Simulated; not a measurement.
# SiC: a line through an energy map

One line of a two-coordinate grid on SiC (P6_3mc, No. 186; 12 atoms in the cell): equal normal strain along x, y and z is varied, at amplitude of mode 32 (840 cm⁻¹) = 0.000 Å.

The COD entry's cell or inner coordinates are ideal or old and differ from later refinements, so a difference from it is no clean test against experiment.

Method: DFT LDA, scalar-relativistic, plane waves, PAW.

6 further runs of the same task are left out: 6 set aside as unsound or not needed.

## 1. The structure to begin with

It takes space group P6_3mc (No. 186, hexagonal). The conventional cell has a = 3.059 Å, b = 3.059 Å, c = 15.011 Å, α = 90.00°, β = 90.00°, γ = 120.00°. Si (site symmetry 3m) is surrounded by 4 C at 1.87 to 1.88 Å. C (site symmetry 3m) is surrounded by 4 Si at 1.87 to 1.88 Å.

Coordinates:

```xyz
12
Lattice="3.0592 0.0000 0.0000 -1.5296 2.6494 0.0000 0.0000 0.0000 15.0109" Properties=species:S:1:pos:R:3 pbc="T T T"
Si    0.0000    0.0000    1.8770
Si    0.0000    0.0000    9.3824
Si    0.0000    1.7663    4.3804
Si    1.5296    0.8831   11.8859
Si    0.0000    1.7663   14.3850
Si    1.5296    0.8831    6.8796
C     0.0000    0.0000   -0.0047
C     0.0000    0.0000    7.5007
C     0.0000    1.7663    2.5042
C     1.5296    0.8831   10.0097
C     0.0000    1.7663   12.5088
C     1.5296    0.8831    5.0034
```

It is the result of an earlier relaxation at this level (volume 10.14 Å³/atom; gap on the mesh: 1.98 eV).

## 2. Plan of the line

The energy is mapped over a normal mode and a strain (zone-centre modes of the cell shown) (x along [1 0 0], y along [1 2 0], z along [0 0 1] of the conventional cell).

- amplitude of mode 32 (840 cm⁻¹), largest displacement in the unstrained cell: 11 values from −0.072 to 0.072 Å
- equal normal strain along x, y and z: 7 values from −2.50 to 2.50 %

Nothing else is relaxed (the pattern is fixed in fractional coordinates). Energies count from the relaxed high-symmetry cell. Points are written as (first, second).

The modes come from a phonon run on the reference cell, made beforehand.

Displacement patterns for an amplitude of 1 (Å):

```
atom     x1     y1      z1
 Si1  0.000  0.000  -0.013
 Si2  0.000  0.000   0.013
 Si3  0.000  0.000  -0.013
 Si4  0.000  0.000   0.013
 Si5  0.000  0.000  -0.010
 Si6  0.000  0.000   0.010
  C7  0.000  0.000   1.000
  C8  0.000  0.000  -1.000
  C9  0.000  0.000  -0.931
 C10  0.000  0.000   0.931
 C11  0.000  0.000  -0.962
 C12  0.000  0.000   0.962
```

## 3. The run at (0.000 Å, −2.50 %)

Input file input.yaml:

```yaml
crystal:
  lattice:
    - [2.9827636481, 0.0, 0.0]
    - [-1.4913818241, 2.5831490928, 0.0]
    - [0.0, 0.0, 14.6355963915]
  atoms:
    - { symbol: Si, position: [0.0, 0.0, 0.125040088] }
    - { symbol: Si, position: [0.0, 0.0, 0.625040088] }
    - { symbol: Si, position: [0.3333333333, 0.6666666667, 0.2918179803] }
    - { symbol: Si, position: [0.6666666667, 0.3333333333, 0.7918179803] }
    - { symbol: Si, position: [0.3333333333, 0.6666666667, 0.9583073463] }
    - { symbol: Si, position: [0.6666666667, 0.3333333333, 0.4583073463] }
    - { symbol: C, position: [0.0, 0.0, 0.9996873929] }
    - { symbol: C, position: [0.0, 0.0, 0.4996873929] }
    - { symbol: C, position: [0.3333333333, 0.6666666667, 0.1668280638] }
    - { symbol: C, position: [0.6666666667, 0.3333333333, 0.6668280638] }
    - { symbol: C, position: [0.3333333333, 0.6666666667, 0.8333191288] }
    - { symbol: C, position: [0.6666666667, 0.3333333333, 0.3333191288] }
basis:
  ecutwfc: 520.0
kpoints:
  mp_grid: { grid: [12, 12, 2] }
hamiltonian:
  xc: lda
  pseudopotentials: { kind: paw, paw: { folder: soft_1 } }
scf:
  occupations: { method: gaussian, width: 0.05 }
output:
  forces: true
  stress: true
  eigenvalues: true
```

Started as:

```
dft run input.yaml --threads 4 --pin off --max-ram 8192MiB --backend cpu --events-out ev --progress --plain --runs-dir out
```

The program printed (excerpt; [...] marks lines left out):

```text
Warning: <dir> the record states the generating functional pbe (its physics header spells it `PBE`), which answers neither for hamiltonian.xc's functional nor for the lda family's — results may be inconsistent (PPs are generated against a specific XC)
[...]
Warning: RAYON_NUM_THREADS=4 ignored (pool sized by the plan → 4); use --threads N
[...]
Pseudopotentials: kind: paw
Pseudopotential: Si, paw, valence charge 4, recommended cutoff 420 eV (normal), <dir>
Pseudopotential: C, paw, valence charge 4, recommended cutoff 420 eV (normal), <dir>
Functional definition: SPW92
[...]
Crystal: 12 atoms, lattice volume = 112.766 Å³
Basis set: ecut = 520 eV, 3079 PW (Γ)
Bands: 36, of which v1, the nominal top of the filled ones, is band 24 counted from 1 (23 counted from 0)
Symmetry: 12 space group operations
[...]
SCF converged after 8 iterations
Free energy (F): -5112.731038 eV
[...]
E sigma→0 (E₀):  -5112.731038 eV
Fermi energy:    11.524009 eV
[...]
--- Forces (eV/Å), atoms counted from 1 ---
  atom   1  Si     0.00000000     0.00000000    -0.02558453
  atom   2  Si     0.00000000    -0.00000000    -0.02558453
  atom   3  Si     0.00000000     0.00000000     0.00323744
  atom   4  Si    -0.00000000    -0.00000000     0.00323744
  atom   5  Si     0.00000000    -0.00000000     0.00892776
  atom   6  Si    -0.00000000     0.00000000     0.00892776
  atom   7  C      0.00000000     0.00000000     0.01305632
  atom   8  C     -0.00000000    -0.00000000     0.01305632
[...]
--- Stress (GPa, compression-positive) ---
       20.330001       0.000000      -0.000000
        0.000000      20.330001       0.000000
       -0.000000       0.000000      20.128715
  P = ⅓ Tr σ = 20.2629 GPa (202.629 kbar)
--- Band table (eV; the first three rows and the last of 38) ---
[...]
```

Run time: 4.8 s. Hardware: 4 threads of Arm Neoverse V1, shared host; peak memory 0.47 GiB.

That is 0.53 eV from the zero.

## 4. The run at (0.000 Å, −1.67 %)

Edit input.yaml of step 3 so:

```diff
@@ -2,5 +2,5 @@
   lattice:
-    - [2.9827636481, 0.0, 0.0]
-    - [-1.4913818241, 2.5831490928, 0.0]
-    - [0.0, 0.0, 14.6355963915]
+    - [3.0081553797, 0.0, 0.0]
+    - [-1.5040776899, 2.6051389773, 0.0]
+    - [0.0, 0.0, 14.7601865966]
   atoms:
```

Started as:

```
dft run input.yaml --threads 4 --pin off --max-ram 8192MiB --backend cpu --events-out ev --progress --plain --runs-dir out
```

The program printed (excerpt; [...] marks lines left out):

```text
Warning: <dir> the record states the generating functional pbe (its physics header spells it `PBE`), which answers neither for hamiltonian.xc's functional nor for the lda family's — results may be inconsistent (PPs are generated against a specific XC)
[...]
Warning: RAYON_NUM_THREADS=4 ignored (pool sized by the plan → 4); use --threads N
[...]
[... 4 set-up lines as earlier in the session ...]
[...]
  atom   2  Si     0.00000000    -0.00000000    -0.01634420
  atom   3  Si     0.00000000     0.00000000     0.00203672
  atom   4  Si     0.00000000    -0.00000000     0.00203672
  atom   5  Si     0.00000000    -0.00000000     0.00543785
  atom   6  Si    -0.00000000     0.00000000     0.00543785
  atom   7  C     -0.00000000    -0.00000000     0.00847438
  atom   8  C      0.00000000     0.00000000     0.00847438
[...]
--- Stress (GPa, compression-positive) ---
       12.882401       0.000000       0.000000
        0.000000      12.882401       0.000000
        0.000000       0.000000      12.757441
  P = ⅓ Tr σ = 12.8407 GPa (128.407 kbar)
--- Band table (eV; the first three rows and the last of 38) ---
[...]
```

It took 4.8 s on 4 threads of Arm Neoverse V1, shared host; peak memory 0.47 GiB.

That is 0.23 eV from the zero.

## 5. Grid point (0.000 Å, −0.83 %)

Edit input.yaml of step 4 so:

```diff
@@ -2,5 +2,5 @@
   lattice:
-    - [3.0081553797, 0.0, 0.0]
-    - [-1.5040776899, 2.6051389773, 0.0]
-    - [0.0, 0.0, 14.7601865966]
+    - [3.0338530357, 0.0, 0.0]
+    - [-1.5169265179, 2.6273938003, 0.0]
+    - [0.0, 0.0, 14.8862778886]
   atoms:
```

Started as:

```
dft run input.yaml --threads 4 --pin off --max-ram 8192MiB --backend cpu --events-out ev --progress --plain --runs-dir out
```

The program printed (excerpt; [...] marks lines left out):

```text
Warning: <dir> the record states the generating functional pbe (its physics header spells it `PBE`), which answers neither for hamiltonian.xc's functional nor for the lda family's — results may be inconsistent (PPs are generated against a specific XC)
[...]
Warning: RAYON_NUM_THREADS=4 ignored (pool sized by the plan → 4); use --threads N
[...]
[... 4 set-up lines as earlier in the session ...]
[...]
  atom   2  Si     0.00000000    -0.00000000    -0.00784541
  atom   3  Si    -0.00000000     0.00000000     0.00101475
  atom   4  Si     0.00000000    -0.00000000     0.00101475
  atom   5  Si     0.00000000    -0.00000000     0.00249627
  atom   6  Si     0.00000000     0.00000000     0.00249627
  atom   7  C      0.00000000     0.00000000     0.00420238
  atom   8  C     -0.00000000     0.00000000     0.00420238
[...]
--- Stress (GPa, compression-positive) ---
        6.072378      -0.000000      -0.000000
        0.000000       6.072378      -0.000000
       -0.000000      -0.000000       6.014038
  P = ⅓ Tr σ = 6.0529 GPa (60.529 kbar)
--- Band table (eV; the first three rows and the last of 38) ---
[...]
```

Run time: 4.8 s. Hardware: 4 threads of Arm Neoverse V1, shared host; peak memory 0.48 GiB.

On the map this point reads 0.06 eV.

[end of part 1 of 3]
